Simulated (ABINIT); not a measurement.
# Mg3Si (Pmm2) in ABINIT: reference runs

How does Mg3Si come out in PBEsol? The cell is run as given and disturbed.

All numbers are computed with ABINIT 10.8.3 (patched build); they aren't measurements. Logs are shortened: lines on timing, memory, paths and dates and some standing lists are left out, and cuts for length are marked. The log counts tension as positive stress, the text compression.

## Step 1: The structure

The structure is orthorhombic, space group Pmm2 (No. 25). The conventional cell has a = 3.127 Å, b = 4.935 Å, c = 5.196 Å, α = 90.00°, β = 90.00°, γ = 90.00°. Si (site symmetry mm2) has 10 Mg at 2.98 to 3.05 Å and 2 Si at 3.13 Å as nearest neighbours. Around Mg (site symmetry mm2) lie 10 Mg at 2.97 to 3.13 Å and 2 Si at 2.98 Å. Mg (site symmetry mm2) is surrounded by 8 Mg at 2.97 to 3.13 Å and 4 Si at 3.04 Å. Mg (site symmetry mm2) has 4 Si at 3.02 to 3.05 Å and 8 Mg at 3.04 to 3.13 Å as nearest neighbours.

The cell comes from a database or a generator and needn't be the stable form of this composition.

## Step 2: Single point, PBEsol

Contents of run.abi:

```
pp_dirpath "./"
pseudos "Si.upf, Mg.upf"

acell 3*1.0
rprim
     5.9096479130     0.0000000000     0.0000000000
     0.0000000000     9.3261612524     0.0000000000
     0.0000000000     0.0000000000     9.8196537813
ntypat 2
znucl 14 12
natom 4
typat 1 2 2 2
xred
     0.5000000000     0.0000000000     0.1643670000
     0.5000000000     0.5000000000     0.8413820000
     0.0000000000     0.5000000000     0.3264760000
     0.0000000000     0.0000000000     0.6677750000
chkprim 0
chksymtnons 0
tolsym 1.0e-6

ecut 42.0

kptopt 1
ngkpt 9 6 5
nshiftk 1
shiftk 0.0 0.0 0.0

ixc -116133

nband 21
occopt 3
tsmear 0.00183747

nstep 100
tolvrs 1.0e-10

iomode 3
prtwf 0
prteig 0
prtebands 0
prtden 1
prtvha 1
prtvclmb 1
prtpot 1
prtelf 1
```

Potentials or basis: PseudoDojo NC SR PBEsol v0.4.1 standard.

Run with:

```bash
$ mpirun --bind-to none -np 4 abinit run.abi > log 2>&1
```

run.abo:

```text
.Version 10.8.3 of ABINIT
 Symmetries : space group Pm m 2 (# 25); Bravais oP (primitive ortho.)
================================================================================
 Values of the parameters that define the memory need of the present run
     intxc =       0    ionmov =       0      iscf =       7    lmnmax =       6
     lnmax =       6     mgfft =      60  mpssoang =       3    mqgrid =    3001
     natom =       4  nloc_mem =       1    nspden =       1   nspinor =       1
    nsppol =       1      nsym =       4    n1xccc =    2501    ntypat =       2
    occopt =       3   xclevel =       2
       mpw =        7080          nfft =      129600          nkpt =          60
================================================================================
================================================================================

--------------------------------------------------------------------------------
------------- Echo of variables that govern the present computation ------------
--------------------------------------------------------------------------------
 -outvars: echo values of preprocessed input variables --------
            acell      1.0000000000E+00  1.0000000000E+00  1.0000000000E+00 Bohr
              amu      2.80855000E+01  2.43050000E+01
          chkprim           0
      chksymtnons           0
             ecut      4.20000000E+01 Hartree
                       outvar_i_n : Printing only first  50 k-points.
              ixc     -116133
                       outvar_i_n : Printing only first  50 k-points.
         kptrlatt        9    0    0      0    6    0      0    0    5
          kptrlen      4.90982689E+01
            natom           4
            nband          21
            ngfft          36      60      60
             nkpt          60
            nstep         100
             nsym           4
           ntypat           2
                       prtocc : prtvol=0, do not print more k-points.
           occopt           3
        prtebands           0
           prteig           0
           prtelf           1
           prtpot           1
         prtvclmb           1
           prtvha           1
            prtwf           0
            rprim      5.9096479130E+00  0.0000000000E+00  0.0000000000E+00
                       0.0000000000E+00  9.3261612524E+00  0.0000000000E+00
                       0.0000000000E+00  0.0000000000E+00  9.8196537813E+00
          spgroup          25
           tolsym      1.00000000E-06
           tolvrs      1.00000000E-10
           tsmear      1.83747000E-03 Hartree
            typat      1  2  2  2
                       outvars : Printing only first  50 k-points.
[... 143 lines left out ...]
    3       0.000000000000      0.000000000000      0.000949806851
    4       0.000000000000      0.000000000000     -0.006087257215

 cartesian coordinates (angstrom) at end:
    1      1.56362549894926     0.00000000000000     0.85410632310309
    2      1.56362549894926     2.46759599831428     4.37210441478594
    3      0.00000000000000     2.46759599831428     1.69647931726809
    4      0.00000000000000     0.00000000000000     3.46998393783523

 cartesian forces (hartree/bohr) at end:
    1     -0.00000000000000    -0.00000000000000    -0.00043332742364
    2     -0.00000000000000    -0.00000000000000    -0.00009020212195
    3     -0.00000000000000    -0.00000000000000    -0.00009655051116
    4     -0.00000000000000    -0.00000000000000     0.00062008005676
 frms,max,avg= 2.2168490E-04 6.2008006E-04   0.000E+00  0.000E+00 -1.746E-07 h/b

 cartesian forces (eV/Angstrom) at end:
    1     -0.00000000000000    -0.00000000000000    -0.02228259203295
    2     -0.00000000000000    -0.00000000000000    -0.00463837960468
    3     -0.00000000000000    -0.00000000000000    -0.00496482690329
    4     -0.00000000000000    -0.00000000000000     0.03188579854092
 frms,max,avg= 1.1399496E-02 3.1885799E-02   0.000E+00  0.000E+00 -8.977E-06 e/A
 length scales=  1.000000000000  1.000000000000  1.000000000000 bohr
              =  0.529177210544  0.529177210544  0.529177210544 angstroms
 Fermi (or HOMO) energy (hartree) =   0.18151   Average Vxc (hartree)=  -0.34440
 Eigenvalues (hartree) for nkpt=  60  k points:
 kpt#   1, nband= 21, wtk=  0.00370, kpt=  0.0000  0.0000  0.0000 (reduced coord)
  -2.60356   -2.60271   -2.59600   -1.38960   -1.38958   -1.38934   -1.38880   -1.38836
  -1.38828   -1.38232   -1.38230   -1.38171   -0.16579    0.03454    0.05819    0.06944
   0.11848    0.25350    0.27999    0.29245    0.30656
      occupation numbers for kpt#   1
   2.00000    2.00000    2.00000    2.00000    2.00000    2.00000    2.00000    2.00000
   2.00000    2.00000    2.00000    2.00000    2.00000    2.00000    2.00000    2.00000
   2.00000    0.00000    0.00000    0.00000    0.00000
 prteigrs : prtvol=0 or 1, do not print more k-points.

--- !EnergyTerms
iteration_state     : {dtset: 1, }
comment             : Components of total free energy in Hartree
kinetic             :  1.03133222433135E+02
hartree             :  6.68479253836686E+01
xc                  : -2.48853578398905E+01
Ewald energy        : -8.46268845985455E+01
psp_core            :  2.22465372745721E+00
local_psp           : -1.91077044139988E+02
non_local_psp       : -5.37515962717143E+01
internal            : -1.82135081305877E+02
'-kT*entropy'       : -6.37654256552523E-04
total_energy        : -1.82135718960134E+02
total_energy_eV     : -4.95616539781365E+03
band_energy         : -4.01099971480096E+01
...

 Cartesian components of stress tensor (hartree/bohr^3)
  sigma(1 1)=  4.79560342E-05  sigma(3 2)=  0.00000000E+00
  sigma(2 2)=  4.66020136E-05  sigma(3 1)=  0.00000000E+00
  sigma(3 3)=  1.89695441E-05  sigma(2 1)=  0.00000000E+00

-Cartesian components of stress tensor (GPa)         [Pressure= -1.1134E+00 GPa]
- sigma(1 1)=  1.41091524E+00  sigma(3 2)=  0.00000000E+00
- sigma(2 2)=  1.37107858E+00  sigma(3 1)=  0.00000000E+00
- sigma(3 3)=  5.58103255E-01  sigma(2 1)=  0.00000000E+00

== END DATASET(S) ==============================================================
================================================================================

 -outvars: echo values of variables after computation  --------
            acell      1.0000000000E+00  1.0000000000E+00  1.0000000000E+00 Bohr
           etotal     -1.8213571896E+02
            fcart     -0.0000000000E+00 -0.0000000000E+00 -4.3332742364E-04
                      -0.0000000000E+00 -0.0000000000E+00 -9.0202121952E-05
                      -0.0000000000E+00 -0.0000000000E+00 -9.6550511164E-05
                      -0.0000000000E+00 -0.0000000000E+00  6.2008005676E-04
            rprim      5.9096479130E+00  0.0000000000E+00  0.0000000000E+00
                       0.0000000000E+00  9.3261612524E+00  0.0000000000E+00
                       0.0000000000E+00  0.0000000000E+00  9.8196537813E+00
           strten      4.7956034169E-05  4.6602013583E-05  1.8969544088E-05
                       0.0000000000E+00  0.0000000000E+00  0.0000000000E+00
           xangst      1.5636254989E+00  0.0000000000E+00  8.5410632310E-01
                       1.5636254989E+00  2.4675959983E+00  4.3721044148E+00
                       0.0000000000E+00  2.4675959983E+00  1.6964793173E+00
                       0.0000000000E+00  0.0000000000E+00  3.4699839378E+00
             xred      5.0000000000E-01  0.0000000000E+00  1.6436700000E-01
                       5.0000000000E-01  5.0000000000E-01  8.4138200000E-01
                       0.0000000000E+00  5.0000000000E-01  3.2647600000E-01
                       0.0000000000E+00  0.0000000000E+00  6.6777500000E-01
 Calculation completed.
```

Run time: 64 s. Hardware: 4 MPI ranks of Arm Neoverse V1, shared host; peak memory 0.52 GiB.

What came out:

```
Free energy                                           : -4956.1654 eV
Pressure                                              : -1.1 GPa
Largest force                                         : 0.032 eV/Å
Band gap on the k mesh                                : none (metal or under the smearing width)
Valence electrons inside the program's atomic spheres : Si 1.61; Mg 8.32, 8.30
```

Forces in eV/Å, atoms in the order of the input:
```
Si   0.000  0.000 -0.022
Mg   0.000  0.000 -0.005
Mg   0.000  0.000 -0.005
Mg   0.000  0.000  0.032
```

Levels at points of the mesh, in eV from the Fermi level:
| k point | band 15 | band 16 | band 17 | band 18 | band 19 | band 20 |
| --- | --- | --- | --- | --- | --- | --- |
| (0.00, 0.00, 0.00) | -3.36 | -3.05 | -1.72 | 1.96 | 2.68 | 3.02 |
| (0.00, 0.50, 0.00) | -2.75 | -1.99 | -1.58 | -0.31 | 3.90 | 4.22 |

## Step 3: Single point, PBEsol (atoms moved at random, drawn with an rms of 0.05 Å)

Contents of run.abi:

```
pp_dirpath "./"
pseudos "Si.upf, Mg.upf"

acell 5.909647913 9.3261612524 9.8196537813
rprim
     1.0000000000     0.0000000000     0.0000000000
     0.0000000000     1.0000000000     0.0000000000
     0.0000000000     0.0000000000     1.0000000000
ntypat 2
znucl 14 12
natom 4
typat 1 2 2 2
xred
     0.5035710000    -0.0086240000     0.1565440000
     0.5006690000     0.5024860000     0.8293300000
    -0.0016810000     0.5037700000     0.3265720000
     0.0066000000    -0.0028630000     0.6745470000
chkprim 0
chksymtnons 0
tolsym 1.0e-6

ecut 42.0

kptopt 1
ngkpt 9 6 5
nshiftk 1
shiftk 0.0 0.0 0.0

ixc -116133

nband 21
occopt 3
tsmear 0.05 eV

nstep 100
tolvrs 1.0e-10

iomode 3
prtwf 0
prtden 0
prteig 0
prtebands 0
enunit 1
```

Potentials or basis: PseudoDojo NC SR PBEsol v0.4.1 standard.

Run with:

```bash
$ mpirun --bind-to none -np 4 abinit run.abi > log 2>&1
```

run.abo:

```text
.Version 10.8.3 of ABINIT
 Symmetries : space group P1 (#  1); Bravais aP (primitive triclinic)
================================================================================
 Values of the parameters that define the memory need of the present run
     intxc =       0    ionmov =       0      iscf =       7    lmnmax =       6
     lnmax =       6     mgfft =      60  mpssoang =       3    mqgrid =    3001
     natom =       4  nloc_mem =       1    nspden =       1   nspinor =       1
    nsppol =       1      nsym =       1    n1xccc =    2501    ntypat =       2
    occopt =       3   xclevel =       2
       mpw =        7080          nfft =      129600          nkpt =         136
================================================================================
================================================================================

--------------------------------------------------------------------------------
------------- Echo of variables that govern the present computation ------------
--------------------------------------------------------------------------------
 -outvars: echo values of preprocessed input variables --------
            acell      5.9096479130E+00  9.3261612524E+00  9.8196537813E+00 Bohr
              amu      2.80855000E+01  2.43050000E+01
          chkprim           0
      chksymtnons           0
             ecut      4.20000000E+01 Hartree
           enunit           1
                       outvar_i_n : Printing only first  50 k-points.
              ixc     -116133
                       outvar_i_n : Printing only first  50 k-points.
         kptrlatt        9    0    0      0    6    0      0    0    5
          kptrlen      4.90982689E+01
            natom           4
            nband          21
            ngfft          36      60      60
             nkpt         136
            nstep         100
             nsym           1
           ntypat           2
                       prtocc : prtvol=0, do not print more k-points.
           occopt           3
           prtden           0
        prtebands           0
           prteig           0
            prtwf           0
          spgroup           1
           tolsym      1.00000000E-06
[... 143 lines left out ...]
    1     -0.00006456263030     0.00180551194400     0.00143187727389
    2      0.00030525994099    -0.00221546030307     0.00448011658970
    3      0.00023560169348    -0.00197705873644    -0.00395945503582
    4     -0.00047629900417     0.00238700709551    -0.00195253882777
 frms,max,avg= 2.2317002E-03 4.4801166E-03  -1.562E-05 -2.403E-05  4.305E-05 h/b

 cartesian forces (eV/Angstrom) at end:
    1     -0.00331994393384     0.09284315707663     0.07363008984561
    2      0.01569709729389    -0.11392354927297     0.23037685773343
    3      0.01211512618768    -0.10166444781888    -0.20360336415943
    4     -0.02449227954773     0.12274484001522    -0.10040358341961
 frms,max,avg= 1.1475864E-01 2.3037686E-01  -8.031E-04 -1.235E-03  2.214E-03 e/A
 length scales=  5.909647913000  9.326161252400  9.819653781300 bohr
              =  3.127250997899  4.935191996629  5.196336996496 angstroms
 Fermi (or HOMO) energy (eV) =   4.94790   Average Vxc (eV)=  -9.37082
 Eigenvalues (   eV  ) for nkpt= 136  k points:
 kpt#   1, nband= 21, wtk=  0.00370, kpt=  0.0000  0.0000  0.0000 (reduced coord)
 -70.85871  -70.80706  -70.63976  -37.82423  -37.81919  -37.81729  -37.78007  -37.76277
 -37.76212  -37.61635  -37.61243  -37.59722   -4.50262    0.88734    1.58364    1.91152
   3.27182    6.86379    7.61648    7.96462    8.31470
 prteigrs : prtvol=0 or 1, do not print more k-points.

--- !EnergyTerms
iteration_state     : {dtset: 1, }
comment             : Components of total free energy in Hartree
kinetic             :  1.03137228490060E+02
hartree             :  6.69835099899793E+01
xc                  : -2.48859700033041E+01
Ewald energy        : -8.44923040543436E+01
psp_core            :  2.22465372745721E+00
local_psp           : -1.91349284073488E+02
non_local_psp       : -5.37524051397451E+01
internal            : -1.82134571063385E+02
'-kT*entropy'       : -6.26792537436776E-04
total_energy        : -1.82135197855922E+02
total_energy_eV     : -4.95615121784566E+03
band_energy         : -4.01087003261388E+01
...

 Cartesian components of stress tensor (hartree/bohr^3)
  sigma(1 1)=  4.31635942E-05  sigma(3 2)= -2.51549835E-06
  sigma(2 2)=  4.13000752E-05  sigma(3 1)= -1.77095298E-06
  sigma(3 3)=  1.68850577E-05  sigma(2 1)=  4.80598580E-07

-Cartesian components of stress tensor (GPa)         [Pressure= -9.9393E-01 GPa]
- sigma(1 1)=  1.26991679E+00  sigma(3 2)= -7.40085165E-02
- sigma(2 2)=  1.21509016E+00  sigma(3 1)= -5.21032355E-02
- sigma(3 3)=  4.96775548E-01  sigma(2 1)=  1.41396984E-02

== END DATASET(S) ==============================================================
================================================================================

 -outvars: echo values of variables after computation  --------
            acell      5.9096479130E+00  9.3261612524E+00  9.8196537813E+00 Bohr
           etotal     -1.8213519786E+02
            fcart     -6.4562630297E-05  1.8055119440E-03  1.4318772739E-03
                       3.0525994099E-04 -2.2154603031E-03  4.4801165897E-03
                       2.3560169348E-04 -1.9770587364E-03 -3.9594550358E-03
                      -4.7629900417E-04  2.3870070955E-03 -1.9525388278E-03
           strten      4.3163594243E-05  4.1300075160E-05  1.6885057678E-05
                      -2.5154983475E-06 -1.7709529791E-06  4.8059857969E-07
           xangst      1.5747929123E+00 -4.2561095779E-02  8.1345537878E-01
                       1.5657176299E+00  2.4798648856E+00  4.3094781613E+00
                      -5.2569089275E-03  2.4862016721E+00  1.6969781656E+00
                       2.0639856586E-02 -1.4129454686E-02  3.5051735320E+00
             xred      5.0357100000E-01 -8.6240000000E-03  1.5654400000E-01
                       5.0066900000E-01  5.0248600000E-01  8.2933000000E-01
                      -1.6810000000E-03  5.0377000000E-01  3.2657200000E-01
                       6.6000000000E-03 -2.8630000000E-03  6.7454700000E-01
 Calculation completed.
```

Run time: 2.4 min. Hardware: 4 MPI ranks of Arm Neoverse V1, shared host; peak memory 0.64 GiB.

What came out:

| Property | Result |
| --- | --- |
| Free energy | -4956.1512 eV |
| Pressure | -1.0 GPa |
| Largest force | 0.257 eV/Å |
| Band gap on the k mesh | none (metal or under the smearing width) |
| Valence electrons inside the program's atomic spheres | Si 1.61; Mg 8.33, 8.30, 8.31 |

Forces on the atoms (eV/Å):
```
Si  -0.003  0.093  0.074
Mg   0.016 -0.114  0.230
Mg   0.012 -0.102 -0.204
Mg  -0.024  0.123 -0.100
```
